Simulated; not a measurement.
Free-standing chains of the atoms of MnN, named by their start (strip: triangular double chain, ladder: square double chain); atoms and period are relaxed, and energies count from relaxed bulk MnN (F-43m, 9.59 Å³/atom, gap on the mesh 0.00 eV).

Theory: DFT PBE, scalar-relativistic, plane waves, PAW.

Cutoff 420 eV, Gaussian smearing of 0.05 eV, energies at zero smearing, symmetry of each start kept, collinear spin where a moment is listed.

| start | atoms | k mesh | excess energy (eV per host atom) | period (Å) | gap on the mesh (eV) | highest filled level or Fermi level under vacuum (eV) | size of the moment (μB per cell) |
| --- | --- | --- | --- | --- | --- | --- | --- |
| linear chain | 2 | 1×1×19 | 1.390 | 3.537 | 0 | 4.23 | 4.00 |
| dimerised chain | 2 | 1×1×19 | 1.390 | 3.537 | 0 | 4.23 | 4.00 |
| zigzag chain | 2 | 1×1×22 | 1.457 | 3.114 | 0.10 | - | 4.00 |
| ladder chain | 4 | 1×1×19 | 0.789 | 3.578 | 0 | 4.46 | 4.53 |
| strip chain* | 2 | 1×1×36 | 1.456 | 3.104 | 0.17 | - | 4.00 |

* ends far from its start.

Moments started parallel, and an antiferromagnetic order may lie lower.

Gaps under about 0.2 eV rest on few k points and may close between them. Each run keeps its start's symmetry and one magnetic start, so lower states can exist. Rows stand on unlike meshes and boxes, so starts that end alike can differ by a few hundredths of an eV per atom.

Cost: 5 runs of about 19 core-minutes in all, on Arm Neoverse V1 (shared hosts).